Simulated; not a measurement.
TlBiTe2 under changes of volume

One of the cells (34.186 Å³/atom); the others are scaled copies at fixed shape and fractional positions:

```
Bi Tl Te
1.0
     2.26333    1.30673    7.70588
    -2.26333    1.30673    7.70588
     0.00000   -2.61347    7.70588
Bi Tl Te
1 1 2
Direct
  0.50000 0.50000 0.50000
  0.00000 0.00000 0.00000
  0.25000 0.25000 0.25000
  0.75000 0.75000 0.75000
```

```yaml
Program: an electronic-structure code
Functional: PBE
Potentials_or_basis: built-in PAW
Cutoff: "420 eV (not typed: the program's choice for these potentials)"
k_mesh: 7 × 7 × 7
Occupations: fermi-dirac, width 0.05 eV
Spin: no spin polarisation
```

```csv
volume (Å³/atom),energy over the lowest point (meV/atom),pressure (GPa),gap on the mesh (eV),largest force (eV/Å)
32.135,28.62,3.7,0.16,0.689
32.819,15.23,2.6,0.21,0.739
33.502,?,?,?,?
34.186,1.37,0.7,0.32,0.825
34.870,0.00,-0.1,0.36,0.863
35.553,1.81,-0.8,0.40,0.897
36.237,6.48,-1.4,0.44,0.929
```

**Question.** What does the run at 33.502 Å³/atom give?

**Answer.** Energy over the lowest point 6.30 meV/atom; pressure 1.6 GPa; gap on the mesh 0.27 eV; largest force 0.784 eV/Å.

Worked out: A Birch-Murnaghan fit of order 3 (a polynomial in V^(-2/3)) to the other rows has its minimum at 34.81 Å³/atom with B0 = V·E''(V) = 38 GPa and B' = 4.7 at fixed shape and positions, which overstates the stiffness. It gives 6.31 meV/atom at 33.502 Å³/atom, against the run's 6.30, and -dE/dV = 1.6 GPa, against 1.6. A parabola through the other rows of the gap, of slope 2.48 eV per unit of ln V (its deformation potential) there, gives 0.27 eV, against the run's 0.27.

Energies are extrapolated to zero smearing.

Caveats: odd divisions of the mesh miss points on the zone boundary, where band edges often lie, so the gap on the mesh can be too wide; spin-orbit coupling is left out, which as a rule narrows the gap of such compounds by several tenths of an eV; the cell's inner coordinates are idealised or old, which leaves forces on the atoms.

A mesh can miss the band edges.

Time and hardware: 7 timed runs behind this (PBE single point; inputs of 4 atoms) took 7.4 to 11 s of wall time each (median 10 s), on 2 threads of Arm Neoverse V1. Launch command: `dft run input.yaml --threads 2 --pin off --max-ram 5120MiB --backend cpu --events-out ev --progress --plain --runs-dir out`. The hosts were shared, and the program was a development build.
